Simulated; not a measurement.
# Two states of FeBiO3

```
Fe O Bi
1.0
     4.03691    4.00882    0.00000
     0.05597    4.03661    4.00873
     4.03691    0.02779    4.00873
Fe O Bi
2 6 2
Direct
  0.25000 0.25000 0.25000
  0.75000 0.75000 0.75000
  0.00000 0.50000 0.00000
  0.50000 0.00000 0.50000
  0.00000 0.00000 0.50000
  0.50000 0.50000 0.00000
  0.00000 0.50000 0.50000
  0.50000 0.00000 0.00000
  0.00000 0.00000 0.00000
  0.50000 0.50000 0.50000
```

Level: PBE; 420 eV; 4×4×4 Γ-centred mesh; tetrahedron occupations; fixed geometry.

State A: Fe1 up, Fe2 down (collinear spin). State B: Fe1 up, Fe2 up (collinear spin).

Q: Compare the two self-consistent states.

A: State A is lower by 4.3 meV an atom at zero smearing. So small a gap isn't resolved on this mesh where a state is a metal.

```
state  free energy (meV/atom)  largest moment in a small sphere (μB)  net moment (μB/cell)  gap on mesh (eV)  pressure (GPa)  largest force (eV/Å)
    A                     0.0                                   3.59                  0.00             metal            -8.9                  0.00
    B                     4.3                                   3.09                  7.40             metal           -13.0                  0.00
```

Origin: a database entry at a rescaled volume. Caveats: empty levels are not fully converged; semilocal functionals often miss the gap of such magnets; the k mesh is coarse if the cell is a metal; forces and stress under tetrahedra may miss the slope of the energy; atoms or cell far from equilibrium.

Cost: of two timed runs behind this (inputs of 10 atoms), the shorter took 69 s of wall time and the longer 2.3 min, on 2 threads (processor not recorded). Launch command: `dft run input.yaml --threads 2 --pin off --max-ram 5120MiB --backend cpu --events-out ev --progress --plain --runs-dir out`. The program was a development build.
